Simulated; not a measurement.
## YbAl3: equation of state with PBEsol

Crystal: YbAl3.

```
Yb Al
1.0
     4.29210    0.00000    0.00000
     0.00000    4.29210    0.00000
     0.00000    0.00000    4.29210
Yb Al
1 3
Direct
  0.00000 0.00000 0.00000
  0.50000 0.00000 0.50000
  0.50000 0.50000 0.00000
  0.00000 0.50000 0.50000
```

The cell comes from a database or a generator and needn't be the stable form of this composition.

* Program: an electronic-structure code
* Task: equation of state
* Functional: PBEsol
* Potentials or basis: built-in PAW
* Cutoff: 420 eV
* Density cutoff: 1680 eV
* k mesh: 6 × 6 × 6
* Occupations: fermi-dirac, width 0.05 eV
* Spin: collinear spin, ferromagnetic start
* Starting moments: [1.0, 0.0, 0.0, 0.0] μB

| Item | Value |
| --- | --- |
| Equilibrium volume | 18.28 Å³/atom (rough: see the caveat) |
| Bulk modulus | 76 GPa (rough) |

Energy against volume, from the lowest point:
```csv
volume (Å³/atom),energy (meV/atom)
18.581,0.00
18.977,4.73
19.372,12.75
19.767,23.72
20.163,37.30
20.558,53.20
20.953,71.15
```

All runs of the series together: 50 s on 2 threads of AMD EPYC 7R43 64-Core Processor (Zen 3) (shared host).

Caveat: the minimum lies near or beyond the end of the volumes run; without U or exact exchange the f levels are misplaced, which can close gaps and shift moments and volumes. The state reached can hang on the start; a lower one may exist.
